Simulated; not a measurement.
Crystal: SbAs.

```xyz
2
Lattice="2.0327 1.1736 3.7166 -2.0327 1.1736 3.7166 0.0000 -2.3472 3.7166" Properties=species:S:1:pos:R:3 pbc="T T T"
Sb    0.0000    0.0000    8.5954
As    0.0000    0.0000    2.5544
```

The cell is a database's computed one.

Program: an electronic-structure code. Alike in all runs: potentials or basis built-in PAW; cell as given. Hardware: 2 threads of Intel(R) Xeon(R) Processor @ 2.50GHz (Skylake/Cascade Lake) (shared host).

Task: Order these runs on this cell by their wall time, lowest first.
A. task single point; level PBE; spin off; k mesh 8 × 8 × 8; cutoff (eV) 420; smearing gaussian 0.02 eV
B. task band structure; level r2SCAN; spin SOC, no magnetisation; k mesh 6 × 6 × 6; cutoff (eV) 500; smearing fermi-dirac 0.05 eV; points for each segment of the path 14
C. task band structure; level PBEsol; spin SOC, no magnetisation; k mesh 6 × 6 × 6; cutoff (eV) 420; smearing fermi-dirac 0.05 eV; points for each segment of the path 14
D. task single point; level PBE; spin off; k mesh 8 × 8 × 8; cutoff (eV) 420; smearing gaussian 0.05 eV

Result: D (5.2 s), A (11 s), C (43 s), B (120 s).
